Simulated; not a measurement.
CsH: distorted cells

Computed with an electronic-structure code, DFT PBE, scalar-relativistic, plane waves, PAW.

Plane waves to 420 eV, a k mesh through Γ of 8×8×8 on the computed 2-atom cell and Gaussian smearing (0.02 eV); no spin polarisation.

Reference cell:

```yaml
crystal:
  lattice:
    - [3.81841, 0.00000, 0.00000]
    - [0.00000, 3.81841, 0.00000]
    - [0.00000, 0.00000, 3.81841]
  atoms:
    - { symbol: Cs, position: [0.00000, 0.00000, 0.00000] }
    - { symbol: H, position: [0.50000, 0.50000, 0.50000] }
```

Each variant moves atoms of this cell by the vectors given, if any (Å), and then applies a symmetric strain (tensor components, Cartesian axes). The reference cell isn't relaxed at this level. Energies are per atom at zero smearing, counted from the lowest variant. Pressure is positive in compression.

1. strain (xx yy zz yz xz xy, %) 4.56 4.56 4.56 0.00 0.00 0.00
2. strain (xx yy zz yz xz xy, %) -2.85 -2.85 -2.85 0.00 0.00 0.00
3. no strain; moves: Cs1 (0.000, 0.045, 0.000)
4. strain (xx yy zz yz xz xy, %) 4.15 4.15 4.15 0.00 0.00 0.00
5. strain (xx yy zz yz xz xy, %) 1.61 1.61 1.61 0.00 0.00 0.00
6. strain (xx yy zz yz xz xy, %) 2.45 2.45 2.45 0.00 0.00 0.00
7. strain (xx yy zz yz xz xy, %) -1.29 0.20 -0.29 -1.81 2.00 0.69; moves: Cs1 (0.033, 0.050, -0.005); H2 (-0.033, -0.050, 0.005)
8. strain (xx yy zz yz xz xy, %) -1.07 -2.49 -1.07 1.00 -0.17 1.00; moves: Cs1 (-0.070, 0.015, -0.070); H2 (0.070, -0.015, 0.070)
9. strain (xx yy zz yz xz xy, %) 5.00 5.00 5.00 0.00 0.00 0.00

```
variant  ΔE (meV/atom) P (GPa) largest force (eV/Å) gap on mesh (eV) space group
      1           10.3    -0.98                  0.00              2.40        Pm-3m
      2           15.0     1.76                  0.00              2.72        Pm-3m
      3            0.7     0.36                  0.02              2.68         P4mm
      4            8.1    -0.89                  0.00              2.42        Pm-3m
      5            0.0    -0.22                  0.00              2.57        Pm-3m
      6            1.6    -0.47                  0.00              2.52        Pm-3m
      7            4.8     0.64                  0.04              2.63           P1
      8           11.9     1.19                  0.10              2.76           Cm
      9           12.8    -1.07                  0.00              2.38        Pm-3m
```

Spin-orbit coupling is left out, which matters for the bands of heavy elements.

This CsCl-type form isn't the usual stable structure of the compound.

Time and hardware: 9 timed runs behind this (PBE single point; inputs of 2 atoms) took 1.2 to 11 s of wall time each (median 1.7 s), on one thread (processor not recorded). The program was a development build.
